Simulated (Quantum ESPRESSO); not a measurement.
Crystal: TiH.

```
Ti H
1.0
     2.94749    0.00000    0.00000
     0.00000    2.94749    0.00000
     0.00000    0.00000    4.56814
Ti H
2 2
Cartesian
  0.0000 1.4737 0.0000
  1.4737 0.0000 2.2841
  0.0000 0.0000 3.4261
  0.0000 0.0000 1.1420
```

The cell comes from a database or a generator and needn't be the stable form of this composition.

- Program: Quantum ESPRESSO 7.5
- Task: single point
- Functional: PBE
- Potentials or basis: SSSP 1.3 efficiency PBE
- Cutoff: 816 eV
- Density cutoff: 6531 eV
- k mesh: 9 × 9 × 6
- Occupations: fermi-dirac, width 0.05 eV
- Spin: no spin polarisation

On this cell: pressure 1.0 GPa; largest force under 0.003 eV/Å; band gap on the k mesh none (metal or under the smearing width).

The same run follows on a disturbed copy (atoms moved at random, drawn with an rms of 0.05 Å):

```
Ti H
1.0
     2.94749    0.00000    0.00000
     0.00000    2.94749    0.00000
     0.00000    0.00000    4.56814
Ti H
2 2
Direct
  0.99524 0.49962 0.99731
  0.48690 0.01325 0.48697
  0.00604 0.99834 0.76255
  0.97912 0.99336 0.24929
```

Question: What changes?

Answer: The energy (extrapolated to zero smearing) moves by +12.4 meV/atom; pressure 1.4 GPa; largest force 0.631 eV/Å; band gap on the k mesh none (metal or under the smearing width).

Forces in eV/Å, atoms in the order of the input:
```
Ti  -0.063 -0.045  0.194
Ti   0.060 -0.166  0.585
H   -0.199  0.075 -0.594
H    0.202  0.137 -0.185
```

Stress tensor (GPa, compression positive):
```
 0.04 -0.05 -1.50
-0.05  2.30  0.44
-1.50  0.44  1.90
```

Of two timed runs behind this (PBE single point; inputs of 4 atoms), the shorter needed 50 s of wall time and the longer 2.5 min, on one thread of Arm Neoverse V1. Launch command of the longer: `OMP_NUM_THREADS=1 pw.x -in pw.in > pw.out`. The hosts were shared, so the times are rough.
